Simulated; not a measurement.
# Polymorphs of Zn2SeS

All numbers below come from DFT PBE, scalar-relativistic, plane waves, PAW. Settings: cutoff 420 eV, Γ-centred meshes no coarser than 0.19 Å⁻¹ for metals and 0.3 Å⁻¹ for insulators (2π included), Gaussian smearing.

All energies are static (0 K, no zero-point motion). Only the structures computed here compete, so a lower one can exist. For metals, differences of a few meV/atom aren't resolved. No run is spin-polarised.

| # | started from | space group | atoms | V (Å³/atom) | ΔE (meV/atom) | gap on mesh (eV) |
| --- | --- | --- | --- | --- | --- | --- |
| 1 | chalcopyrite type | I-42d (No. 122) | 8 | 21.8 | 0 | 1.54 |
| 2 | database cell | P-4m2 (No. 115) | 4 | 21.8 | 4 | 1.48 |
| 3 | database cell | R3m (No. 160) | 4 | 21.8 | 7 | 1.35 |
| 4 | sites of a reported Na2MgPb cell | P6_3/mmc (No. 194) | 8 | 19.3 | 1100 | 0.00 |

The first two are tied within the noise. The first: Space group I-42d (No. 122), tetragonal, a = 5.588 Å, c = 11.164 Å. Zn has 2 S at 2.37 Å and 2 Se at 2.47 Å; around Se lie 4 Zn at 2.47 Å; around S lie 4 Zn at 2.37 Å. Its energy against the elements is -0.760 eV/atom. Formation energies are uncorrected and refer to the lowest elemental structures computed at the same level.

Space group I-42d (No. 122). a = 5.588 Å, b = 5.588 Å, c = 11.164 Å, α = 90.00°, β = 90.00°, γ = 90.00°
```csv
atom,site,symmetry,x,y,z
Zn,8d,.2.,0.2666,0.2500,0.1250
Se,4a,-4..,0.0000,0.0000,0.0000
S,4b,-4..,0.5000,0.5000,0.0000
```

The second: Space group P-4m2 (No. 115), tetragonal, a = 3.950 Å, c = 5.587 Å. Around Zn lie 2 S at 2.38 Å and 2 Se at 2.46 Å; around Se lie 4 Zn at 2.46 Å; S has 4 Zn at 2.38 Å.

Time and hardware: 12 of the runs behind this (inputs of 2 to 32 atoms) needed 9.8 s to 4.2 min of wall time each (median 72 s), on 1 to 10 threads of various Arm Neoverse and Intel Xeon processors (where recorded). Launch command of the longest: `dft run input.yaml --threads 1 --pin off --max-ram 2560MiB --backend cpu --events-out ev --progress --plain --runs-dir out`. Some hosts were shared, and the program was a development build.
